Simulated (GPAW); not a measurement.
The system is MnGe.

```
Ge Mn
1.0
     4.72500    0.00000    0.00000
     0.00000    4.72500    0.00000
     0.00000    0.00000    4.72500
Ge Mn
4 4
Direct
  0.15764 0.15764 0.15764
  0.65764 0.34236 0.84236
  0.84236 0.65764 0.34236
  0.34236 0.84236 0.65764
  0.86289 0.86289 0.86289
  0.36289 0.63711 0.13711
  0.13711 0.36289 0.63711
  0.63711 0.13711 0.36289
```

The cell is a database's computed one.

Base run:

| Item | Value |
| --- | --- |
| Program | GPAW 26.7.0 |
| Functional | PBEsol |
| Potentials or basis | PAW data sets generated in the run's folder for this functional |
| Cutoff | 600 eV |
| Basis | pw |
| k mesh | 6 × 6 × 6 |
| Occupations | fermi-dirac, width 0.05 eV |
| Spin | no spin polarisation |

Its results: band gap on the k mesh none (metal or under the smearing width); pressure -11.9 GPa; largest force 0.338 eV/Å.

Q: The run is repeated on the same cell with these changes: spin from no spin polarisation to collinear spin, ferromagnetic start. What comes out?

A: Band gap on the k mesh none (metal or under the smearing width); pressure -3.7 GPa; net moment 7.60 μB per cell; site moments Ge -0.07; Mn +1.99 μB; largest force 0.069 eV/Å.

Of two timed runs behind this (PBEsol single point; inputs of 8 atoms), the shorter took 2.3 min of wall time and the longer 5.5 min, on one thread of AMD EPYC 9R45 (Zen 5). The hosts were shared, so the times are rough.
